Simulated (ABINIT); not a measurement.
SnSeS:

```
Sn Se S
1.0
     3.76020    0.00000    0.00000
    -1.88010    3.25643    0.00000
     0.00000    0.00000    6.36403
Sn Se S
1 1 1
Direct
  0.33333 0.66667 0.00765
  0.00000 0.00000 0.75771
  0.66667 0.33333 0.23464
```

The cell comes from a database or a generator and needn't be the stable form of this composition.

Base run:

```yaml
Program: ABINIT 10.8.3 (patched build)
Functional: r2SCAN
Potentials_or_basis: JTH PAW PBE v2.0
Cutoff: 707 eV
k_mesh: 8 × 8 × 4
Occupations: fermi-dirac, width 0.05 eV
Spin: no spin polarisation
```

Its results: band gap on the k mesh 1.28 eV, indirect (least direct gap 1.74 eV); pressure -0.1 GPa; largest force 0.016 eV/Å.

**Question.** The run is repeated on the same cell with these changes: functional from r2SCAN to PBEsol; cutoff from 707 eV to 599 eV; fine-grid cutoff from 1306.15 eV to 1197.3 eV. What comes out?

**Answer.** Band gap on the k mesh 0.92 eV, indirect (least direct gap 1.31 eV); pressure -0.7 GPa; largest force 0.054 eV/Å.

Caveats: the PAW data sets were made with another functional, which shifts forces and pressure a little; spin-orbit coupling is left out, which moves the levels of the heavy elements; this functional lacks dispersion, which binds the layers, so the pressure and a relaxed spacing across them are unreliable (some runs).

Wall time of the runs with 3 atoms in the input: PBEsol band structure, 1.8 min; r2SCAN band structure, 8.2 min. They ran on one thread of AMD EPYC 7R13 (Zen 3). Launch command: `abinit run.abi > log 2>&1`. Each time covers all that its run computed. The hosts were shared with other jobs.
